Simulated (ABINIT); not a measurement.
Crystal: LaN.

```
La N
1.0
     4.45848    0.00000    0.00000
     0.00000    4.45848    0.00000
     0.00000    0.00000    3.75611
La N
2 2
Direct
  0.00000 0.50000 0.73851
  0.50000 0.00000 0.26149
  0.00000 0.00000 0.00000
  0.50000 0.50000 0.00000
```

The cell comes from a database or a generator and needn't be the stable form of this composition.

Base run:

```yaml
Program: ABINIT 10.8.3 (patched build)
Functional: PBEsol
Potentials_or_basis: JTH PAW PBE v2.0
Cutoff: 707 eV
k_mesh: 6 × 6 × 7
Occupations: fermi-dirac, width 0.05 eV
Spin: no spin polarisation
```

Its results: band gap on the k mesh 1.61 eV, indirect (least direct gap 1.88 eV); pressure -3.4 GPa; largest force 0.080 eV/Å.

The run is repeated on the same cell with these changes: functional from PBEsol to LDA; potentials or basis from JTH PAW PBE v2.0 to JTH PAW LDA v2.0. What comes out?

Band gap on the k mesh 1.61 eV, indirect (least direct gap 1.88 eV); pressure -5.9 GPa; largest force 0.183 eV/Å.

Caveats: spin-orbit coupling is left out, which moves the levels of the heavy elements; the PAW data sets were made with another functional, which shifts forces and pressure a little (some runs).

Wall-clock times with 4 atoms in the input: LDA band structure, 6.1 min; PBEsol band structure, 6.1 min. They ran on one thread of Intel Xeon Platinum 8259CL (Skylake/Cascade Lake). Launch command: `abinit run.abi > log 2>&1`. The times give a sense of scale, and aren't a controlled comparison. The hosts were shared with other jobs.
